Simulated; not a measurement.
Runs of the program on NiTe2 (Melonite). It takes space group P-3m1 (No. 164, trigonal). The conventional cell has a = 3.861 Å, b = 3.861 Å, c = 5.297 Å, α = 90.00°, β = 90.00°, γ = 120.00°. Te (site symmetry 3m) is surrounded by 3 Ni at 2.59 Å. Ni (site symmetry -3m) has 6 Te at 2.59 Å as nearest neighbours.

```csv
level,U,hubbard projectors,double counting,gap on the mesh (eV),pressure (GPa),moment (μB),largest force (eV/Å)
r2SCAN+U,Ni d U = 6 eV,ortho-atomic (the default),fll (the default),none,3.9,0.48,0.35
r2SCAN+U,Ni d U = 3 eV,ortho-atomic (the default),fll (the default),none,1.1,0.38,0.06
r2SCAN+U,Ni d U = 5 eV,ortho-atomic (the default),fll (the default),none,2.8,0.45,0.19
r2SCAN+U,Ni d U = 2 eV,ortho-atomic (the default),fll (the default),none,0.6,0.34,(b)
r2SCAN,-,-,-,none,0.1,0.24,0.22
r2SCAN+U,Ni d U = 4 eV,ortho-atomic (the default),fll (the default),none,1.9,0.42,0.05
r2SCAN+U,Ni d U = 1 eV,ortho-atomic (the default),fll (the default),none,(a),0.30,0.20
```

Alike in all rows: task band structure; potentials or basis built-in PAW; spin collinear, ferromagnetic start; cell as given; k mesh 8 × 8 × 5; cutoff (eV) 500; smearing fermi-dirac 0.05 eV.

Q: Fill in the values left out.

A: (a) 0.2; (b) 0.15.

Caveats: the magnetic or orbital state may not be the lowest; spin-orbit coupling is left out, which moves the levels of the heavy elements; the PAW data sets come from PBE, with cores solved anew for the run's functional, which leaves a small shift of forces and pressure; the U is typed as a test and isn't derived for this compound (some runs); a cell with one magnetic atom can't hold antiferromagnetic order, which such compounds often take (some runs).

A k mesh can miss the band edges, and the runs leave out spin-orbit coupling on Te.

A gap of «none» marks a metal or a gap under the smearing width.

Wall times with 3 atoms in the input: r2SCAN band structure, 36 s; r2SCAN+U band structure (6 runs), 35 s to 8.3 min each. They ran on 2 threads of Arm Neoverse V2. Launch command: `dft run input.yaml --threads 2 --pin off --max-ram 5632MiB --backend cpu --events-out ev --progress --plain --runs-dir out`. Each time covers all that its run computed. The hosts were shared, so the times are rough. The program was a development build.
